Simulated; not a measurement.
# Work and stress of cleavage in AlGaN₂

These are results of DFT r2SCAN, scalar-relativistic, plane waves, PAW, not measurements. Settings: plane waves to 500 eV, k-mesh 7×7×2 (Γ-centred), Gaussian smearing 0.05 eV. No spin polarisation. Energies are free energies at this smearing, counted from the undisturbed cell; pressure is positive in compression.

The undisturbed cell (relaxed at this level; it needn't be the usual structure):

```
Al Ga N
1.0
    -3.13853    0.00000    0.00000
     0.00000   -3.13853    0.00000
     0.00000    0.00000   13.26707
Al Ga N
3 3 6
Direct
  0.50000 0.50000 0.12317
  0.50000 0.50000 0.45650
  0.50000 0.50000 0.78983
  0.00000 0.00000 0.28983
  0.00000 0.00000 0.62317
  0.00000 0.00000 0.95650
  0.50000 0.00000 0.20286
  0.50000 0.00000 0.53619
  0.50000 0.00000 0.86953
  0.00000 0.50000 0.04347
  0.00000 0.50000 0.37681
  0.00000 0.50000 0.71014
```

The cut lies on the cell's a–b face, a (0 0 1) plane (indices in the standard cell, whose axes needn't be the Cartesian ones shown) of area 9.85 Å², between layers 1.15 Å apart. Vector c is lengthened by d along the normal with the atoms' Cartesian places fixed: one unrelaxed cut a cell. The traction is positive where the two halves pull on each other.

```
d (Å) energy (J/m²) traction (GPa)
-0.30           1.12           -76.4
-0.15           0.27           -36.8
 0.00           0.00             0.0
 0.25           0.63            47.1
 0.50           2.17            72.5
 0.75           4.10            77.8
 1.00           5.90            63.9
 1.50           8.31            32.1
 2.00           9.30            13.2
 3.00           9.85             2.0
 4.50          10.00             0.5
 6.00          10.05             0.2
```

What are the work of separation and the cleavage stress, and do they fit the universal binding curve?

The energy levels off near W ≈ 10.05 J/m² (the traction is down to 0.2 GPa), the energy of the two unrelaxed faces, 5.02 J/m² each on average. The largest sampled traction is 77.8 GPa at d = 0.75 Å, and a parabola through it and its two neighbours peaks at σ_max ≈ 78.3 GPa, d ≈ 0.69 Å. The curve E = W[1 − (1 + d/ℓ)exp(−d/ℓ)] peaks in traction at d = ℓ with σ_max = W/(eℓ); with 1 J/m² per Å = 10 GPa this W and σ_max give ℓ = 0.47 Å. A parabola through that curve at the same three d peaks at 0.23 Å, against 0.69 Å here, so the traction peaks further out than on that curve. The cut parts unlike faces (Ga and N); in an ionic crystal that makes them polar, and the energy then depends on the thickness of the slab. Real crystals break at far lower stress, because cracks concentrate it, and on the plane of lowest W, which needn't be this one.

The cut is rigid; relaxing the faces lowers these energies and usually the stresses.

The gap closes along the scan, which can put kinks into the curve.

Cost: 12 runs of about 10 core-minutes in all, on AMD EPYC 7R32 (Zen 2) (shared hosts).